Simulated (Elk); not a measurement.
# Compton profiles of MgTe (F-43m)

```
CELL_PARAMETERS angstrom
0.00000 3.23200 3.23200
3.23200 0.00000 3.23200
3.23200 3.23200 0.00000
ATOMIC_POSITIONS crystal
Mg 0.00000 0.00000 0.00000
Te 0.25000 0.25000 0.25000
```

Conventional cell: a = 6.464 Å, b = 6.464 Å, c = 6.464 Å, α = 90.00°, β = 90.00°, γ = 90.00°. Around Mg (atom 1) lie 4 Te at 2.80 Å. Te (atom 2) is surrounded by 4 Mg at 2.80 Å.

Computed, not measured; unless marked otherwise by LDA, all-electron APW+lo in Elk 11.2.3 with local patches, scalar-relativistic. k mesh 8×8×8, Fermi-Dirac smearing of 0.027 eV, RKmax 7.5. Cell and positions are as listed in the database, not relaxed. This phase needn't be the one found at ambient conditions.

The momentum density of the 26 electrons in bands (cores left out) is summed up to 8 bohr⁻¹ and integrated over planes: J(p) = ∬ ρ(p) d²p⊥, in electrons a cell per bohr⁻¹, impulse approximation, no correlation correction.

Q: What are the directional profiles (Cartesian directions)?

A: 

```json
{"p (bohr⁻¹)": "0.00", "J[100]": "9.416", "J[110]": "9.423", "J[111]": "9.445"}
{"p (bohr⁻¹)": "0.25", "J[100]": "9.042", "J[110]": "8.964", "J[111]": "8.952"}
{"p (bohr⁻¹)": "0.50", "J[100]": "7.324", "J[110]": "7.292", "J[111]": "7.395"}
{"p (bohr⁻¹)": "0.75", "J[100]": "5.044", "J[110]": "5.200", "J[111]": "5.084"}
{"p (bohr⁻¹)": "1.00", "J[100]": "3.739", "J[110]": "3.670", "J[111]": "3.718"}
{"p (bohr⁻¹)": "1.25", "J[100]": "3.179", "J[110]": "3.182", "J[111]": "3.179"}
{"p (bohr⁻¹)": "1.50", "J[100]": "2.817", "J[110]": "2.816", "J[111]": "2.824"}
{"p (bohr⁻¹)": "1.75", "J[100]": "2.486", "J[110]": "2.481", "J[111]": "2.490"}
{"p (bohr⁻¹)": "2.00", "J[100]": "2.154", "J[110]": "2.158", "J[111]": "2.141"}
{"p (bohr⁻¹)": "2.25", "J[100]": "1.827", "J[110]": "1.825", "J[111]": "1.809"}
{"p (bohr⁻¹)": "2.50", "J[100]": "1.519", "J[110]": "1.514", "J[111]": "1.517"}
{"p (bohr⁻¹)": "2.75", "J[100]": "1.241", "J[110]": "1.245", "J[111]": "1.254"}
{"p (bohr⁻¹)": "3.00", "J[100]": "0.999", "J[110]": "0.997", "J[111]": "1.007"}
{"p (bohr⁻¹)": "3.25", "J[100]": "0.796", "J[110]": "0.793", "J[111]": "0.792"}
{"p (bohr⁻¹)": "3.50", "J[100]": "0.627", "J[110]": "0.629", "J[111]": "0.620"}
{"p (bohr⁻¹)": "3.75", "J[100]": "0.488", "J[110]": "0.488", "J[111]": "0.486"}
{"p (bohr⁻¹)": "4.00", "J[100]": "0.377", "J[110]": "0.376", "J[111]": "0.379"}
```

Q: How many electrons have |p| along the first direction under 4 bohr⁻¹, and how large is the anisotropy?

A: Twice the area under J[100] is 24.09 (the cutoff trims the planes, and the coarse grid in p adds an error of a per cent or so) of 26; the rest lies at higher momentum, in the tails that orthogonality to the cores and any tightly bound shells give, or beyond the cutoff. Against J[100], the largest difference is J[110] − J[100] near p = 0.75, 0.155, or 1.7 % of J(0).

Limits of these numbers: this zinc-blende form is metastable at ambient conditions; this read-out of Elk was held against a second program or published values on a few crystals only; momentum cutoff trims the tails of tight shells.

Timing: the Elk run behind this (2 atoms in its input, one SCF iteration) took 2.3 min of wall time on one thread of Arm Neoverse V1. Launch command: `OMP_NUM_THREADS=1 elk`. The host was shared, so the time is rough.
